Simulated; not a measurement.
Density of states of Fe₂C (Pnnm, a = 4.270 Å, b = 4.709 Å, c = 2.816 Å, α = 90.00°, β = 90.00°, γ = 90.00°), in states per eV and primitive cell, averaged over bins of 0.5 eV. Level of theory: DFT PBE, scalar-relativistic, plane waves, PAW.

Plane waves to 420 eV, a k mesh through Γ of 8×8×12 on the computed 6-atom cell and Gaussian smearing (0.10 eV); collinear spin from starting moments 1.73 1.73 1.73 1.73 -0.12 -0.12 μB.

The cell is relaxed at this level. The states (both spins) are summed by tetrahedra on a 12×12×18 mesh at the self-consistent density. Energies are bin centres; the table starts no lower than −8 eV and ends at 6 eV, or lower where the solved bands end.

It is a metal at this level.

| E − E_F (eV) | total | Fe 3d down | Fe 3d up | C 2p up | C 2p down | Fe 4s up | Fe 4s down |
| --- | --- | --- | --- | --- | --- | --- | --- |
| -7.50 | 0.62 | 0.02 | 0.18 | 0.26 | 0.04 | 0.08 | 0.01 |
| -7.00 | 3.29 | 0.30 | 0.80 | 0.97 | 0.62 | 0.30 | 0.20 |
| -6.50 | 3.50 | 0.64 | 0.55 | 0.60 | 1.11 | 0.15 | 0.30 |
| -6.00 | 2.41 | 0.28 | 0.80 | 0.67 | 0.40 | 0.09 | 0.08 |
| -5.50 | 4.18 | 0.62 | 1.36 | 1.07 | 0.84 | 0.07 | 0.10 |
| -5.00 | 5.68 | 1.08 | 1.65 | 1.36 | 1.34 | 0.04 | 0.07 |
| -4.50 | 3.71 | 1.24 | 0.52 | 0.22 | 1.58 | 0.02 | 0.03 |
| -4.00 | 2.94 | 0.27 | 2.07 | 0.09 | 0.31 | 0.11 | 0.01 |
| -3.50 | 3.92 | 0.19 | 3.28 | 0.10 | 0.06 | 0.12 | 0.03 |
| -3.00 | 5.09 | 1.06 | 3.48 | 0.08 | 0.04 | 0.15 | 0.12 |
| -2.50 | 6.86 | 2.96 | 3.25 | 0.07 | 0.07 | 0.09 | 0.15 |
| -2.00 | 6.53 | 2.72 | 3.25 | 0.07 | 0.07 | 0.02 | 0.19 |
| -1.50 | 8.69 | 2.51 | 5.71 | 0.12 | 0.06 | 0.03 | 0.11 |
| -1.00 | 8.11 | 2.32 | 5.39 | 0.13 | 0.04 | 0.06 | 0.04 |
| -0.50 | 4.11 | 2.47 | 1.27 | 0.14 | 0.04 | 0.06 | 0.01 |
| 0.00 | 4.80 | 3.54 | 0.78 | 0.19 | 0.07 | 0.06 | 0.01 |
| 0.50 | 6.86 | 5.85 | 0.48 | 0.16 | 0.12 | 0.05 | 0.03 |
| 1.00 | 4.35 | 3.48 | 0.36 | 0.21 | 0.09 | 0.03 | 0.04 |
| 1.50 | 3.65 | 1.46 | 0.92 | 0.66 | 0.17 | 0.10 | 0.06 |
| 2.00 | 3.33 | 0.66 | 1.08 | 1.01 | 0.15 | 0.10 | 0.04 |
| 2.50 | 3.08 | 0.77 | 0.76 | 0.91 | 0.33 | 0.06 | 0.04 |
| 3.00 | 3.76 | 1.77 | 0.26 | 0.33 | 0.98 | 0.03 | 0.12 |
| 3.50 | 2.75 | 1.17 | 0.16 | 0.25 | 0.89 | 0.03 | 0.06 |
| 4.00 | 1.32 | 0.40 | 0.13 | 0.22 | 0.36 | 0.03 | 0.03 |
| 4.50 | 0.93 | 0.23 | 0.07 | 0.13 | 0.25 | 0.04 | 0.03 |
| 5.00 | 0.78 | 0.12 | 0.06 | 0.10 | 0.14 | 0.09 | 0.03 |
| 5.50 | 1.31 | 0.10 | 0.12 | 0.17 | 0.11 | 0.25 | 0.06 |

The columns after the total are the main Löwdin projections on the occupied valence shells of the potentials; 4 others are left out. The rest of the total lies in those, in shells that are empty in the free atom, which aren't projected, and between the atoms.

Only parallel moments were tried here.

Only this magnetic start was tried.

Whether Fe2C exists in this form wasn't checked.

Cost: 1 run of about 3.7 core-minutes, on Arm Neoverse V2 (shared hosts).